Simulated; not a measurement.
## ZnCdS2 (P-4m2): zone-centre phonons and dielectric response

Perturbation theory with PBEsol on the PBEsol cell, ground state and force constants on a 6×6×4 mesh. No spin polarisation and no zero-point or thermal motion.

Space group P-4m2 (No. 115), tetragonal; conventional cell a = 3.930 Å, c = 5.648 Å, 21.81 Å³ an atom. Around Zn lie 4 S at 2.34 Å; around Cd lie 4 S at 2.51 Å; around S lie 2 Zn at 2.34 Å and 2 Cd at 2.51 Å.

```yaml
crystal:
  lattice:
    - [3.92980, 0.00000, 0.00000]
    - [0.00000, 3.92980, 0.00000]
    - [0.00000, 0.00000, 5.64840]
  atoms:
    - { symbol: Zn, position: [0.00000, 0.00000, 0.50000] }
    - { symbol: Cd, position: [0.50000, 0.50000, 0.00000] }
    - { symbol: S, position: [0.50000, 0.00000, 0.27541] }
    - { symbol: S, position: [0.00000, 0.50000, 0.72459] }
```

Optical modes without the longitudinal term:

| ω (cm⁻¹) | degeneracy | IR intensity, summed over the level ((D/Å)²/amu) |
| --- | --- | --- |
| 68 | 2 | 0.03 |
| 179 | 1 | 0.11 |
| 249 | 2 | 15.80 |
| 260 | 1 | 8.25 |
| 291 | 2 | 1.35 |
| 305 | 1 | 0.00 |

The zone-centre optical frequencies run from 68 to 305 cm⁻¹, none imaginary (the rest of the zone wasn't tested). With the long-range field the highest mode reaches 316 cm⁻¹. The program warns that the force constants, and all that is formed from them, aren't settled on this k mesh. Of the real levels 5 are infrared active, the strongest at 249 cm⁻¹.

The electronic dielectric tensor ε∞ is 6.26 along x and y, 6.33 along z. With the ions relaxed, ε⁰ is 9.7 along x and y, 9.4 along z. Born charges, averaged over directions: Zn +2.01, Cd +2.12, S -2.07 e.

For comparison, on the r2SCAN cell the mean ε∞ is 5.50 with r2SCAN (ground state on 6×6×4; least gap 1.93 eV), 6.09 with PBE (ground state on 6×6×4; least gap 1.44 eV).

The runs are scalar-relativistic, without spin-orbit coupling.

Time and hardware: 8 timed runs behind this needed 16 s to 5.3 min of wall time each (median 51 s), on 2 threads of Arm Neoverse N1. For example: PBE band structure (4 atoms), 16 s; r2SCAN single point (4 atoms), 21 s; PBE relaxation (4 atoms), 23 s; PBEsol relaxation (4 atoms), 32 s; r2SCAN relaxation (4 atoms), 70 s; PBEsol phonon run, 3.7 min. Launch command: `dft run input.yaml --threads 2 --pin off --max-ram 2211MiB --backend cpu --events-out ev --progress --plain --runs-dir out`. The times give a sense of scale, and aren't a controlled comparison. The hosts were shared, and the program was a development build.
